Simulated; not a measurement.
## Barrier of one jump, H in BP

Computed with DFT PBE, scalar-relativistic, plane waves, PAW. (420 eV cutoff, 2×2×2 k-mesh, shifted by half a step, Gaussian smearing of 0.02 eV, no spin polarisation)

Host crystal, relaxed:

```
CELL_PARAMETERS angstrom
3.19974 0.00000 0.00000
-1.59987 2.77106 0.00000
0.00000 0.00000 5.30562
ATOMIC_POSITIONS crystal
B 0.66667 0.33333 0.50038
B 0.33333 0.66667 0.00038
P 0.66667 0.33333 0.87462
P 0.33333 0.66667 0.37462
```

In a supercell of 32 host sites with charge -1, interstitial H hops to an equivalent place, moving 2.65 Å between the relaxed ends. Climbing-image nudged elastic band at fixed cell with images 0 (start) to 6 (end), the path measured over all atoms, converged to 0.05 eV/Å; the order of the saddle wasn't checked, and the small cell leaves errors of about a tenth of an eV. Zero-point motion and tunnelling, which matter for H, are left out.

Supercell rows in host cell vectors: -2 -1 -1; 2 1 -1; 0 -2 1. H was set at (0.000, 0.000, 0.167) of the host cell.

At the relaxed start H has 2 P at 1.95 Å, 1 P at 1.96 Å, 2 B at 2.19 Å, 1 B at 2.20 Å, 1 B at 2.38 Å, 2 B at 2.39 Å.

How high is the barrier, and where does the atom pass?

1.34 eV at image 3, where H has 2 B at 1.86 Å, 1 B at 1.89 Å, 2 P at 1.91 Å, 1 P at 1.92 Å.

A run of the PBE path search behind this (33 atoms in its input) took 2.5 min on 4 threads of Arm Neoverse V1, with a peak memory of 1.8 GiB. Command: `dft run input.yaml --threads 4 --pin off --max-ram 8192MiB --backend cpu --events-out ev --progress --plain --runs-dir out`. The machine was shared, and the program was a development build.
